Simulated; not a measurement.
Crystal: CaHI.

```
I Ca H
1.0
     4.07100    0.00000    0.00000
     0.00000    4.07100    0.00000
     0.00000    0.00000    8.94100
I Ca H
2 2 2
Cartesian
  2.0355 0.0000 2.9058
  0.0000 2.0355 6.0352
  2.0355 0.0000 7.5104
  0.0000 2.0355 1.4306
  2.0355 2.0355 0.0000
  0.0000 0.0000 0.0000
```

Base run:

```yaml
Program: an electronic-structure code
Functional: PBE0
Potentials_or_basis: built-in PAW
Cutoff: 420 eV
Density_cutoff: 1680 eV
k_mesh: 4 × 4 × 2
Occupations: fixed
Spin: no spin polarisation
```

Its results: band gap on the k mesh 5.03 eV, indirect (least direct gap 5.14 eV); largest force 0.924 eV/Å.

Q: The run is repeated on the same cell with these changes: functional from PBE0 to HSE06; level from pbe0 to hse06. What comes out?

A: Band gap on the k mesh 4.33 eV, indirect (least direct gap 4.42 eV); largest force 0.924 eV/Å.

Caveats: spin-orbit coupling is left out, which moves the levels of the heavy elements; the PAW data sets come from PBE, with cores solved anew for the run's functional, which leaves a small shift of forces and pressure.

Not every run made on this cell is shown here.

Wall times with 6 atoms in the input: HSE06 band structure, 21 s; PBE0 band structure, 22 s. They ran on one NVIDIA H100 GPU, with 2 threads of AMD EPYC 7R13 (Zen 3). The times give a sense of scale, and aren't a controlled comparison. The hosts were shared, so the times are rough. The program was a development build.
